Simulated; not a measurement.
The system is TaSe2.

```
Ta Se
1.0
     3.50985    0.00000    0.00000
    -1.75492    3.03962    0.00000
     0.00000    0.00000    6.59960
Ta Se
1 2
Direct
  0.00000 0.00000 0.00000
  0.33333 0.66667 0.24661
  0.66667 0.33333 0.75339
```

The cell is a database's computed one.

| Property | Result |
| --- | --- |
| Program | unnamed code |
| Task | relaxation of cell and atoms |
| Functional | BLYP |
| Potentials or basis | built-in PAW |
| Cutoff | 420 eV (not typed: the program's choice for these potentials) |
| k mesh | 9 × 9 × 4 |
| Occupations | fermi-dirac, width 0.05 eV |
| Spin | no spin polarisation |

At the start: volume 23.47 Å³/atom.

Question: Where does the relaxation end?

Answer: It ends after 24 steps and the volume is 36.81 Å³/atom (+56.9 %); space group P-3m1 (No. 164, to 0.05 Å).

The path:
| step | energy change (eV) | largest force (eV/Å) | volume (Å³) |
| --- | --- | --- | --- |
| 1 | 0.0000 | 0.5514 | 70.41 |
| 2 | -0.0525 | 0.5396 | 79.78 |
| 3 | -0.0998 | 0.0804 | 79.27 |
| 4 | -0.1107 | 0.0100 | 80.51 |
| 5 | -0.1169 | 0.0391 | 83.26 |
| 6 | -0.1189 | 0.0218 | 85.73 |
| 7 | -0.1190 | 0.0000 | 86.47 |
| 8 | -0.1190 | 0.0031 | 86.70 |
| 9 | -0.1248 | 0.0018 | 86.70 |
| 10 | -0.1270 | 0.0024 | 89.05 |
| 11 | -0.1293 | 0.0427 | 92.63 |
| 12 | -0.1299 | 0.0111 | 93.61 |
| 13 | -0.1309 | 0.0556 | 97.46 |
| 14 | -0.1310 | 0.0370 | 99.12 |
| 15 | -0.1311 | 0.0269 | 99.17 |
| 16 | -0.1312 | 0.0005 | 99.18 |
| 17 | -0.1343 | 0.0002 | 99.18 |
| 18 | -0.1351 | 0.0217 | 102.10 |
| 19 | -0.1357 | 0.0468 | 105.54 |
| 20 | -0.1359 | 0.0393 | 108.61 |
| 21 | -0.1359 | 0.0206 | 109.68 |
| 22 | -0.1357 | 0.0089 | 111.26 |
| 23 | -0.1358 | 0.0012 | 110.44 |
| 24 | -0.1378 | 0.0016 | 110.44 |

Final structure:
```
CELL_PARAMETERS angstrom
3.61189 0.00000 0.00000
-1.80594 3.12798 0.00000
0.00000 0.00000 9.77493
ATOMIC_POSITIONS crystal
Ta 0.00000 0.00000 0.00000
Se 0.33333 0.66667 0.16687
Se 0.66667 0.33333 0.83313
```

Caveat: the volume moved by over 15 %; the plane-wave basis is chosen anew once the cell has moved, so the energies of steps on either side of that aren't comparable; this functional lacks dispersion, which binds the layers, so the pressure and a relaxed spacing across them are unreliable, and here the layers came unbound; the PAW data sets come from PBE, with cores solved anew for the run's functional, which leaves a small shift of forces and pressure.

Cost: the BLYP cell relaxation behind this (3 atoms in its input) needed 50 s (wall time) on 2 threads of Intel Xeon Platinum 8375C (Ice Lake), with a peak memory of 0.52 GiB. Launch command: `dft run input.yaml --threads 2 --pin off --max-ram 5632MiB --backend cpu --events-out ev --progress --plain --runs-dir out`. The host was shared with other jobs. The program was a development build.
